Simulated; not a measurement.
Rb2PdC2 (P-3m1) from a database structure, relaxed with r2SCAN, was run under altered settings. All numbers are computed, without spin polarisation but where a row says otherwise.

```yaml
crystal:
  lattice:
    - [5.38195, 0.00000, 0.00000]
    - [-2.69098, 4.66091, 0.00000]
    - [0.00000, 0.00000, 5.27398]
  atoms:
    - { symbol: Rb, position: [0.33333, 0.66667, 0.28306] }
    - { symbol: Rb, position: [0.66667, 0.33333, 0.71694] }
    - { symbol: Pd, position: [0.00000, 0.00000, 0.00000] }
    - { symbol: C, position: [0.00000, 0.00000, 0.61961] }
    - { symbol: C, position: [0.00000, 0.00000, 0.38039] }
```

The base run's other keys:
```yaml
kpoints:
  mp_grid: { grid: [6, 6, 4] }
hamiltonian:
  xc: pbesol
scf:
  occupations: { method: fixed }
  n_extra_bands: 5
```

It takes 7 iterations with 2579 plane waves at 420 eV and 24 k points, and leaves a mean stress of -0.67 GPa. The gap over this mesh is 1.530 eV. It ran on 4 threads of Arm Neoverse N1, with other jobs on the host.

Outcomes, with energy and stress as changes against the base:
```tsv
setting	outcome	ΔF (meV/atom)	Δ mean stress (GPa)	gap on the mesh (eV)	iterations	wall time
scf.occupations: fermi_dirac 0.05	converged	0.0	0.00	1.530	7	2.3 s
basis.ecutwfc: 250	converged, warned	+572	+0.06	1.573	8	1.4 s
kpoints.mp_grid.grid: [3, 3, 3]	converged	-10.2	-0.14	2.551	7	1.1 s
kpoints.mp_grid.shift: [0.5, 0.5, 0.5]	converged, warned	-3.9	-0.07	2.106	7	3.6 s
scf.occupations: methfessel_paxton 0.2	converged	0.0	0.00	1.530	7	2.3 s
scf.occupations: methfessel_paxton 0.001	converged	0.0	0.00	1.530	7	2.4 s
scf.occupations: gaussian 0.2	converged	0.0	0.00	1.530	7	2.3 s
hamiltonian.xc: lda	converged	–	-1.82	1.496	8	2.2 s
scf.occupations: cold 0.001	converged	0.0	0.00	1.530	7	2.4 s
scf.occupations: cold 0.5	converged	0.0	0.00	1.530	15	4.6 s
basis.ecutrho_ratio: 12	converged	0.0	0.00	1.530	7	2.8 s
scf.convergence.dr2_threshold: 0.01	converged, warned	0.0	0.0	1.529	6	2.3 s
```
A dash marks a value that wasn't obtained or can't be compared. Stress is positive in compression. Its mean hides that meshes of lower symmetry stress the axes unequally. The base took 3 s.

- basis.ecutwfc: 250. 1183 plane waves in place of 2579. The free energy moves by +572 meV an atom, the mean stress by +0.06 GPa and the gap on the mesh by +0.044 eV (to 1.573). The basis is too small: these are errors of the cutoff. Warned: cutoff below recommended.
- kpoints.mp_grid.grid: [3, 3, 3]. The free energy moves by -10.2 meV an atom, the mean stress by -0.14 GPa (single components by up to 0.6) and the gap on the mesh by +1.022 eV (to 2.551). The gap changes mostly because other points are sampled; a mesh that misses a band edge overestimates it. The mesh is too coarse.
- kpoints.mp_grid.shift: [0.5, 0.5, 0.5]. The free energy moves by -3.9 meV an atom, the mean stress by -0.07 GPa and the gap on the mesh by +0.576 eV (to 2.106). The mesh breaks the crystal's symmetry, so the stress, and any force that symmetry no longer fixes, lose it too. The gap changes mostly because other points are sampled; a mesh that misses a band edge overestimates it. Warned: symmetry narrowed by mesh.
- hamiltonian.xc: lda. The mean stress moves by -1.82 GPa and the gap on the mesh by -0.034 eV (to 1.496). It's another functional on the same cell, so totals aren't comparable.
- scf.convergence.dr2_threshold: 0.01. It converges in 6 iterations against the base's 7. Even so loose a threshold leaves the results unchanged here, which can't be counted on. Warned: force scf threshold loose, stress scf threshold loose.

Within 1 meV an atom, 0.1 GPa and 0.005 eV of the base stay: scf.occupations: fermi_dirac 0.05; scf.occupations: methfessel_paxton 0.2; scf.occupations: methfessel_paxton 0.001; scf.occupations: gaussian 0.2; scf.occupations: cold 0.001; scf.occupations: cold 0.5; basis.ecutrho_ratio: 12; scf.convergence.dr2_threshold: 0.01.

The runs are scalar-relativistic, without spin-orbit coupling.
